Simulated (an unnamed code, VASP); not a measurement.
# ScAl2 in two plane-wave programs

Wanted: the spread between two codes on one cell, functional and k mesh. The cell is taken from a series of runs on this material, whose earlier steps may have relaxed, scaled, displaced or heated it; both programs get it as it stands.

Method: plane waves, with VASP 6.6.1 beside it; r2SCAN with rVV10, in the unnamed code.

## 1. The starting structure

The structure is cubic, space group Fd-3m (No. 227). Conventional cell: a = 7.555 Å, b = 7.555 Å, c = 7.555 Å, α = 90.00°, β = 90.00°, γ = 90.00°. Nearest to Sc lie 12 Al at 3.13 Å and 4 Sc at 3.27 Å. Al has 6 Al at 2.67 Å and 6 Sc at 3.13 Å nearest. Farther neighbours are not listed.

## 2. VASP: relaxation of cell and atoms, r2SCAN with rVV10

The relaxed volume is the usual yardstick between codes: in a stiff, nearly cubic crystal its relative difference is about their pressure difference at one cell divided by the bulk modulus.

Lines of VASP's logs that name or quote its potential files are left out.

INCAR reads:

```
SYSTEM = ScAl2
PREC = Accurate
ENCUT = 550
EDIFF = 1E-07
NELM = 120
ISMEAR = 0
SIGMA = 0.1
LREAL = .FALSE.
ALGO = Normal
METAGGA = R2SCAN
LUSE_VDW = .TRUE.
IVDW_NL = 2
BPARAM = 11.95
CPARAM = 0.0093
LASPH = .TRUE.
NBANDS = 23
LORBIT = 11
LWAVE = .FALSE.
LCHARG = .FALSE.
ISIF = 3
IBRION = 2
NSW = 80
EDIFFG = -0.005
GGA_COMPAT = .FALSE.
NELMIN = 4
LMIXTAU = .TRUE.
KPAR = 2
```

POSCAR reads:

```
ScAl2
1.0
    0.0000000000      3.7776530000      3.7776530000
    3.7776530000      0.0000000000      3.7776530000
    3.7776530000      3.7776530000      0.0000000000
Sc Al
2 4
Direct
    0.4999999669      0.4999999669      0.4999998345
    0.7499999669      0.7499999669      0.7499998345
    0.1249999669      0.1249999669      0.1249998345
    0.6249999669      0.1249999669      0.1249998345
    0.1249999669      0.6249999669      0.1249998345
    0.1249999669      0.1249999669      0.6249998345
```

KPOINTS reads:

```
Automatic mesh
0
Gamma
8 8 8
0 0 0
```

The projector-augmented-wave data sets are Sc_sv and Al (PBE family, release 64).

The run is started by

```bash
mpirun -np 2 vasp_std
```

Numbers of over 12 decimals in the logs are rounded to 6 here.

The log of the run:

```text
[banner, memory and clock lines left out]
running    2 mpi-ranks, on    1 nodes
 distrk:  each k-point on    1 cores,    2 groups
 distr:  one band on    1 cores,    1 groups

 POSCAR found type information on POSCAR ScAl
 POSCAR found :  2 types and       6 ions
|                                                                             |
|               ----> ADVICE to this user running VASP <----                  |
|                                                                             |
|     You have switched on vdW-DFT.                                           |
|     This routine was written and supplied by Jiri Klimes. We recommend      |
|     that you carefully read and cite the following publications:            |
|       J. Klimes, D.R. Bowler, A. Michelides                                 |
|          J. Phys.: Cond Matt. 22 022201 (2010)                              |
|       J. Klimes, D.R. Bowler, A. Michelides                                 |
|          Phys. Rev. B. 83, 195131 (2011)                                    |
|     and references therein.                                                 |
|                                                                             |

|                                                                             |
|               ----> ADVICE to this user running VASP <----                  |
|                                                                             |
|     You enforced a specific xc type in the INCAR file but a different       |
|     [... a line on the potential file left out ...]
|     I HOPE YOU KNOW WHAT YOU ARE DOING!                                     |
|                                                                             |

 LDA part: xc-table for (None), standard interpolation
 POSCAR, INCAR and KPOINTS ok, starting setup
 FFT: planning ... GRIDC
 FFT: planning ... GRID_SOFT
 FFT: planning ... GRID
 WAVECAR not read
 entering main loop
       N       E                     dE             d eps       ncg     rms          rms(c)
Total rVV10 correction in eV:      0.8333651    42.7187879
Total rVV10 correction in eV:      0.8333651    42.7187879
DAV:   1     0.414877796887E+03    0.41488E+03   -0.15580E+04  1350   0.148E+03
DAV:   2    -0.188292235953E+02   -0.43371E+03   -0.42485E+03  1942   0.572E+02
DAV:   3    -0.589279384239E+02   -0.40099E+02   -0.38808E+02  2228   0.179E+02
DAV:   4    -0.603621258167E+02   -0.14342E+01   -0.13507E+01  2158   0.287E+01
DAV:   5    -0.603862463557E+02   -0.24121E-01   -0.23901E-01  2071   0.412E+00    0.131E+01
Total rVV10 correction in eV:      0.8053595    42.7187879
Total rVV10 correction in eV:      0.8053595    42.7187879
DAV:   6    -0.525609767033E+02    0.78253E+01   -0.17653E+01  2093   0.450E+01    0.490E+00
Total rVV10 correction in eV:      0.8001808    42.7187879
Total rVV10 correction in eV:      0.8001808    42.7187879
DAV:   7    -0.515952343732E+02    0.96574E+00   -0.10399E+00  1988   0.100E+01    0.251E+00
Total rVV10 correction in eV:      0.7971899    42.7187879
Total rVV10 correction in eV:      0.7971899    42.7187879
DAV:   8    -0.521123849801E+02   -0.51715E+00   -0.14446E+00  1814   0.772E+00    0.129E+00
Total rVV10 correction in eV:      0.7968799    42.7187879
Total rVV10 correction in eV:      0.7968799    42.7187879
DAV:   9    -0.520575170586E+02    0.54868E-01   -0.26162E-01  2110   0.563E+00    0.509E-01
Total rVV10 correction in eV:      0.7965996    42.7187879
Total rVV10 correction in eV:      0.7965996    42.7187879
DAV:  10    -0.521112151421E+02   -0.53698E-01   -0.30633E-01  1902   0.526E+00    0.263E-01
Total rVV10 correction in eV:      0.7957323    42.7187879
Total rVV10 correction in eV:      0.7957323    42.7187879
DAV:  11    -0.521075617163E+02    0.36534E-02   -0.70131E-02  2005   0.272E+00    0.299E-01
Total rVV10 correction in eV:      0.7956172    42.7187879
Total rVV10 correction in eV:      0.7956172    42.7187879
DAV:  12    -0.520853014654E+02    0.22260E-01   -0.69026E-03  2222   0.962E-01    0.212E-01
Total rVV10 correction in eV:      0.7952264    42.7187879
Total rVV10 correction in eV:      0.7952264    42.7187879
DAV:  13    -0.521166456915E+02   -0.31344E-01   -0.53431E-02  1495   0.215E+00    0.109E-01
Total rVV10 correction in eV:      0.7954110    42.7187879
Total rVV10 correction in eV:      0.7954110    42.7187879
DAV:  14    -0.521156929039E+02    0.95279E-03   -0.45508E-03  2405   0.763E-01    0.521E-02
Total rVV10 correction in eV:      0.7954241    42.7187879
Total rVV10 correction in eV:      0.7954241    42.7187879
DAV:  15    -0.521155711515E+02    0.12175E-03   -0.10686E-04  1995   0.814E-02    0.383E-02
Total rVV10 correction in eV:      0.7954070    42.7187879
Total rVV10 correction in eV:      0.7954070    42.7187879
DAV:  16    -0.521158041223E+02   -0.23297E-03   -0.36534E-04  1572   0.160E-01    0.149E-02
Total rVV10 correction in eV:      0.7954058    42.7187879
Total rVV10 correction in eV:      0.7954058    42.7187879
DAV:  17    -0.521158107200E+02   -0.65977E-05   -0.71221E-05  1972   0.785E-02    0.327E-03
Total rVV10 correction in eV:      0.7954091    42.7187879
Total rVV10 correction in eV:      0.7954091    42.7187879
DAV:  18    -0.521158112501E+02   -0.53005E-06   -0.47286E-06  1988   0.144E-02    0.254E-03
[...]
Total rVV10 correction in eV:      0.7954266    42.7187879
Total rVV10 correction in eV:      0.7954266    42.7187879
DAV:  22    -0.521158102833E+02   -0.20964E-06   -0.97394E-08  1225   0.385E-03    0.345E-04
Total rVV10 correction in eV:      0.7954270    42.7187879
Total rVV10 correction in eV:      0.7954270    42.7187879
DAV:  23    -0.521158101691E+02    0.11415E-06   -0.56526E-08  1101   0.274E-03    0.291E-04
Total rVV10 correction in eV:      0.7954267    42.7187879
Total rVV10 correction in eV:      0.7954267    42.7187879
DAV:  24    -0.521158102095E+02   -0.40421E-07   -0.24745E-08   961   0.242E-03
Total rVV10 correction in eV:      0.7954262    42.7187879
Total rVV10 correction in eV:      0.7954262    42.7187879
Total rVV10 correction in eV:      0.7954265    42.7187879
Total rVV10 correction in eV:      0.7954265    42.7187879
   1 F= -.52115810E+02 E0= -.52103869E+02  d E =-.521158E+02
 curvature:   0.00 expect dE= 0.000E+00 dE for cont linesearch  0.000E+00
 trial: gam= 0.00000 g(F)=  0.374E-40 g(S)=  0.188E-02 ort = 0.000E+00 (trialstep = 0.100E+01)
 search vector abs. value=  0.188E-02
 bond charge predicted
       N       E                     dE             d eps       ncg     rms          rms(c)
Total rVV10 correction in eV:      0.7948436    42.7187879
Total rVV10 correction in eV:      0.7948436    42.7187879
DAV:   1    -0.521266758326E+02   -0.10866E-01   -0.30733E-01  1831   0.691E+00    0.746E-01
Total rVV10 correction in eV:      0.7933592    42.7187881
Total rVV10 correction in eV:      0.7933592    42.7187881
DAV:   2    -0.521171184695E+02    0.95574E-02   -0.56772E-02  2169   0.271E+00    0.179E-01
Total rVV10 correction in eV:      0.7933433    42.7187881
Total rVV10 correction in eV:      0.7933433    42.7187881
DAV:   3    -0.521164224145E+02    0.69606E-03   -0.15060E-03  1743   0.222E-01    0.101E-01
Total rVV10 correction in eV:      0.7933051    42.7187881
Total rVV10 correction in eV:      0.7933051    42.7187881
DAV:   4    -0.521162033441E+02    0.21907E-03   -0.85358E-04  1820   0.201E-01    0.384E-02
Total rVV10 correction in eV:      0.7933485    42.7187881
Total rVV10 correction in eV:      0.7933485    42.7187881
DAV:   5    -0.521160784772E+02    0.12487E-03   -0.54935E-04  2222   0.172E-01    0.240E-02
Total rVV10 correction in eV:      0.7933733    42.7187881
Total rVV10 correction in eV:      0.7933733    42.7187881
DAV:   6    -0.521162378475E+02   -0.15937E-03   -0.22546E-04  1946   0.922E-02    0.102E-02
Total rVV10 correction in eV:      0.7933867    42.7187881
Total rVV10 correction in eV:      0.7933867    42.7187881
DAV:   7    -0.521162338852E+02    0.39623E-05   -0.12262E-05  1696   0.328E-02    0.513E-03
Total rVV10 correction in eV:      0.7933850    42.7187881
Total rVV10 correction in eV:      0.7933850    42.7187881
DAV:   8    -0.521162370591E+02   -0.31738E-05   -0.11914E-05  1659   0.331E-02    0.445E-03
Total rVV10 correction in eV:      0.7933903    42.7187881
Total rVV10 correction in eV:      0.7933903    42.7187881
DAV:   9    -0.521162414191E+02   -0.43600E-05   -0.69386E-06  1888   0.262E-02    0.520E-04
Total rVV10 correction in eV:      0.7933908    42.7187881
Total rVV10 correction in eV:      0.7933908    42.7187881
DAV:  10    -0.521162413427E+02    0.76391E-07   -0.19552E-07  1306   0.509E-03
Total rVV10 correction in eV:      0.7933909    42.7187881
Total rVV10 correction in eV:      0.7933909    42.7187881
Total rVV10 correction in eV:      0.7933909    42.7187881
Total rVV10 correction in eV:      0.7933909    42.7187881
   2 F= -.52116241E+02 E0= -.52104391E+02  d E =-.431133E-03
 trial-energy change:   -0.000431  1 .order   -0.000419   -0.001882    0.001045
 step:   0.6488(harm=  0.6431)  dis= 0.00000  next Energy=   -52.116424 (dE=-0.614E-03)
 bond charge predicted
       N       E                     dE             d eps       ncg     rms          rms(c)
Total rVV10 correction in eV:      0.7935966    42.7187881
Total rVV10 correction in eV:      0.7935966    42.7187881
DAV:   1    -0.521177290011E+02   -0.14876E-02   -0.38107E-02  1845   0.243E+00    0.264E-01
Total rVV10 correction in eV:      0.7941254    42.7187880
Total rVV10 correction in eV:      0.7941254    42.7187880
DAV:   2    -0.521165480551E+02    0.11809E-02   -0.74415E-03  2161   0.979E-01    0.623E-02
Total rVV10 correction in eV:      0.7941234    42.7187880
Total rVV10 correction in eV:      0.7941234    42.7187880
DAV:   3    -0.521164554910E+02    0.92564E-04   -0.21683E-04  1901   0.815E-02    0.357E-02
Total rVV10 correction in eV:      0.7941376    42.7187880
Total rVV10 correction in eV:      0.7941376    42.7187880
DAV:   4    -0.521164232507E+02    0.32240E-04   -0.10788E-04  1776   0.710E-02    0.135E-02
Total rVV10 correction in eV:      0.7941216    42.7187880
Total rVV10 correction in eV:      0.7941216    42.7187880
DAV:   5    -0.521164124972E+02    0.10754E-04   -0.55153E-05  2206   0.566E-02    0.779E-03
Total rVV10 correction in eV:      0.7941125    42.7187880
Total rVV10 correction in eV:      0.7941125    42.7187880
DAV:   6    -0.521164246525E+02   -0.12155E-04   -0.25536E-05  1931   0.302E-02    0.326E-03
Total rVV10 correction in eV:      0.7941074    42.7187880
Total rVV10 correction in eV:      0.7941074    42.7187880
DAV:   7    -0.521164250747E+02   -0.42215E-06   -0.18045E-06  1702   0.118E-02    0.130E-03
Total rVV10 correction in eV:      0.7941082    42.7187880
Total rVV10 correction in eV:      0.7941082    42.7187880
DAV:   8    -0.521164248085E+02    0.26617E-06   -0.10695E-06  1565   0.101E-02    0.131E-03
Total rVV10 correction in eV:      0.7941069    42.7187880
Total rVV10 correction in eV:      0.7941069    42.7187880
DAV:   9    -0.521164253590E+02   -0.55047E-06   -0.49672E-07  1529   0.722E-03    0.214E-04
Total rVV10 correction in eV:      0.7941066    42.7187880
Total rVV10 correction in eV:      0.7941066    42.7187880
DAV:  10    -0.521164253663E+02   -0.73851E-08   -0.15350E-08   814   0.180E-03
Total rVV10 correction in eV:      0.7941062    42.7187880
Total rVV10 correction in eV:      0.7941062    42.7187880
Total rVV10 correction in eV:      0.7941066    42.7187880
Total rVV10 correction in eV:      0.7941066    42.7187880
   3 F= -.52116425E+02 E0= -.52104544E+02  d E =-.615157E-03
 curvature:  -0.32 expect dE=-0.731E-08 dE for cont linesearch -0.731E-08
 trial: gam= 0.00000 g(F)=  0.144E-39 g(S)=  0.227E-07 ort =-0.654E-05 (trialstep = 0.930E+00)
 search vector abs. value=  0.228E-07
 reached required accuracy - stopping structural energy minimisation
```

OUTCAR, selected parts (step 2):

```text
ion  position               nearest neighbor table
   1  0.500  0.500  0.500-   6 3.13   3 3.13   3 3.13   4 3.13   5 3.13   3 3.13   6 3.13   4 3.13
                             5 3.13   5 3.13   4 3.13   6 3.13   2 3.27   2 3.27   2 3.27   2 3.27
   2  0.750  0.750  0.750-   6 3.13   5 3.13   4 3.13   3 3.13   3 3.13   3 3.13   4 3.13   4 3.13
                             6 3.13   5 3.13   5 3.13   6 3.13   1 3.27   1 3.27   1 3.27   1 3.27
   3  0.125  0.125  0.125-   4 2.67   5 2.67   6 2.67   6 2.67   5 2.67   4 2.67   1 3.13   2 3.13
                             1 3.13   2 3.13   1 3.13   2 3.13
   4  0.625  0.125  0.125-   3 2.67   6 2.67   5 2.67   3 2.67   5 2.67   6 2.67   1 3.13   2 3.13
                             2 3.13   1 3.13   2 3.13   1 3.13
   5  0.125  0.625  0.125-   3 2.67   6 2.67   3 2.67   4 2.67   6 2.67   4 2.67   1 3.13   2 3.13
                             1 3.13   2 3.13   1 3.13   2 3.13
   6  0.125  0.125  0.625-   3 2.67   3 2.67   4 2.67   5 2.67   5 2.67   4 2.67   1 3.13   2 3.13
                             1 3.13   2 3.13   1 3.13   2 3.13

  LATTYP: Found a face centered cubic cell.
 ALAT       =     7.5553060000

 Subroutine GETGRP returns: Found 48 space group operations
 (whereof 24 operations were pure point group operations)

The static configuration has the point symmetry T_d .
 The point group associated with its full space group is O_h .

 Found     29 irreducible k-points:

   k-points           NKPTS =     29   k-points in BZ     NKDIM =     29   number of bands    NBANDS=     23

   dimension x,y,z NGX =    42 NGY =   42 NGZ =   42
   dimension x,y,z NGXF=    84 NGYF=   84 NGZF=   84

   ENCUT  =  550.0 eV  40.42 Ry    6.36 a.u.  10.22 10.22 10.22*2*pi/ulx,y,z

   NELECT =      34.0000    total number of electrons

 k-points in reciprocal lattice and weights: Automatic mesh
   0.00000000  0.00000000  0.00000000       0.002
   0.12500000  0.00000000  0.00000000       0.016
   0.25000000  0.00000000  0.00000000       0.016
   0.37500000  0.00000000  0.00000000       0.016
   0.50000000  0.00000000  0.00000000       0.008
   0.12500000  0.12500000  0.00000000       0.012
   0.25000000  0.12500000  0.00000000       0.047
   0.37500000  0.12500000  0.00000000       0.047
   0.50000000  0.12500000  0.00000000       0.047
[...]
-0.37500000  0.50000000  0.12500000       0.023
  -0.25000000  0.50000000  0.25000000       0.012

 average (electrostatic) potential at core
       1 -48.5673       2 -48.5674       3 -76.2165       4 -76.2165       5 -76.2165
       6 -76.2165

 E-fermi :   6.5780

 k-point     1 :       0.0000    0.0000    0.0000
  band No.  band energies     occupation
    ...
     14       4.0766      2.00000
     15       4.0766      2.00000
     16       4.0766      2.00000
     17       4.7456      2.00000
     18       4.7456      2.00000
     19       6.9952      0.00000
     20       8.8220      0.00000
     21       8.8220      0.00000
     22       8.8220      0.00000
     23       9.6355      0.00000

 k-point     2 :       0.1250    0.0000    0.0000
  band No.  band energies     occupation
    ...
     14       4.2198      2.00000
     15       4.2198      2.00000
     16       5.0272      2.00000
     17       5.0645      2.00000
     18       5.0645      2.00000
     19       7.4478      0.00000
     20       8.4773      0.00000
     21       8.8498      0.00000
     22       8.8498      0.00000
     23       9.5714      0.00000

 k-point     3 :       0.2500    0.0000    0.0000
  band No.  band energies     occupation
    ...
     14       4.3439      2.00000
     15       4.3439      2.00000
     16       5.6637      2.00000
     17       5.6637      2.00000
     18       6.0650      2.00000
     19       7.7356      0.00000
     20       8.5144      0.00000
     21       8.8939      0.00000
     22       8.8939      0.00000
     23       9.3446      0.00000

  Total        0.0009711      0.0009711      0.0009711      0.0000000      0.0000000     -0.0000000
  in kB        0.0144932      0.0144932      0.0144932      0.0000000      0.0000000     -0.0000000
  external PRESSURE =       0.0144932 kB  Pullay stress =       0.0000000 kB

  energy-cutoff  :      550.00
  volume of cell :      107.35
      direct lattice vectors                 reciprocal lattice vectors
     0.000000000  3.772147595  3.772147595    -0.132550487  0.132550487  0.132550487
     3.772147595 -0.000000000  3.772147595     0.132550487 -0.132550487  0.132550487
     3.772147595  3.772147595  0.000000000     0.132550487  0.132550487 -0.132550487

 POSITION                                       TOTAL-FORCE (eV/Angst)
 -----------------------------------------------------------------------------------
      3.77215      3.77215      3.77215         0.000000      0.000000      0.000000
      5.65822      5.65822      5.65822        -0.000000     -0.000000     -0.000000
      0.94304      0.94304      0.94304        -0.000000      0.000000      0.000000
      0.94304      2.82911      2.82911         0.000000      0.000000      0.000000
      2.82911      0.94304      2.82911        -0.000000     -0.000000      0.000000
      2.82911      2.82911      0.94304         0.000000     -0.000000      0.000000
 -----------------------------------------------------------------------------------
    total drift:                                0.000752      0.000752     -0.000019

  FREE ENERGIE OF THE ION-ELECTRON SYSTEM (eV)
  ---------------------------------------------------
  free  energy   TOTEN  =       -52.1164253663 eV

  energy  without entropy=      -52.0926621490  energy(sigma->0) =      -52.10454376

 reached required accuracy - stopping structural energy minimisation

 total charge
# of ion       s       p       d       tot
------------------------------------------
    1        2.177   6.125   1.048   9.350
    2        2.177   6.125   1.048   9.350
    3        0.410   0.432   0.000   0.842
    4        0.410   0.432   0.000   0.842
    5        0.410   0.432   0.000   0.842
    6        0.410   0.432   0.000   0.842
--------------------------------------------------
tot          5.994  13.979   2.095  22.068

[... 3 further parts left out ...]
```

CONTCAR:

```
ScAl2
   1.00000000000000
     0.0000000000000000    3.7721475949296557    3.7721475949296557
     3.7721475949296557   -0.0000000000000000    3.7721475949296557
     3.7721475949296557    3.7721475949296557    0.0000000000000000
  Sc              Al
     2     4
Direct
     0.4999999668999990    0.4999999668999990    0.4999998345000023
     0.7499999668999990    0.7499999668999990    0.7499998345000023
     0.1249999668999990    0.1249999668999990    0.1249998345000023
     0.6249999668999990    0.1249999668999990    0.1249998345000023
     0.1249999668999990    0.6249999668999990    0.1249998345000023
     0.1249999668999990    0.1249999668999990    0.6249998345000023
```

(Continued in part 2 of 2.)

[Lines on the potential files, build, host, timing and source positions are cut from VASP's logs without a mark.]

[Logs are printed without paths, hosts, clocks, repeated set-up lines and the standing remarks that a program may print on its own settings, such as how far it seeks lower states.]

[Hosts, paths, dates, database ids (printed as entryN), source tags and the programs' standing remarks are cut or masked in the printed files.]

[VASP runs that did not converge can be left out without a line of their own.]
